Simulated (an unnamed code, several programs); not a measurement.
MgCdTe2 (P-4m2) from a database of computed structures, relaxed with PBE in the unnamed code (plane waves, PAW): the symmetry is P-4m2 (No. 115, tetragonal); a = 4.649 Å, c = 6.538 Å in the conventional setting, 35.34 Å³ an atom. Mg has 4 Te at 2.82 Å; Cd has 4 Te at 2.86 Å; Te has 2 Mg at 2.82 Å and 2 Cd at 2.86 Å. The cell was then scaled with its shape and fractional coordinates held, which makes it stiffer than a relaxed compression. Spin-unpolarised throughout; all numbers are computed.

| V (Å³/atom) | E (meV/atom) |
| --- | --- |
| 33.215 | 16.01 |
| 35.335 | 0.00 |
| 36.395 | 2.97 |
| 37.455 | 11.80 |

(1) Pass a cubic E = c₀ + c₁u + c₂u² + c₃u³, with u = V − 35.600 Å³, through these points.

(2) Where is the minimum, and what bulk modulus follows?

(3) Predict the energy and the pressure at the withheld volume, 34.275 Å³.

Results:

(1) c₀ = 0.13, c₁ = +1.302, c₂ = 2.972, c₃ = -0.1529 (meV and Å³).

(2) dE/du = 0 at u = -0.215, so V₀ = 35.38 Å³. B = V₀ d²E/dV² = 35.38 × (2c₂ + 6c₃u) = 35.38 × 6.142 = 217 meV/Å³, and 1 meV/Å³ is 0.16022 GPa: 35 GPa. A third-order Birch-Murnaghan fit to all five points gives 35.38 Å³ and 35 GPa.

(3) With u = -1.325: E ≈ 3.98 meV and P = −dE/dV ≈ +1.18 GPa. The run gives 3.93 meV and, from its stress, +1.18 GPa.

Time and hardware: 5 of the runs behind this (PBE single point; inputs of 4 atoms) took 3 to 3.2 s of wall time each (median 3.2 s), on 2 threads of Arm Neoverse V2. Launch command: `dft run input.yaml --threads 2 --pin off --max-ram 2764MiB --backend cpu --events-out ev --progress --plain --runs-dir out`. The hosts were shared, and the unnamed code was a development build.
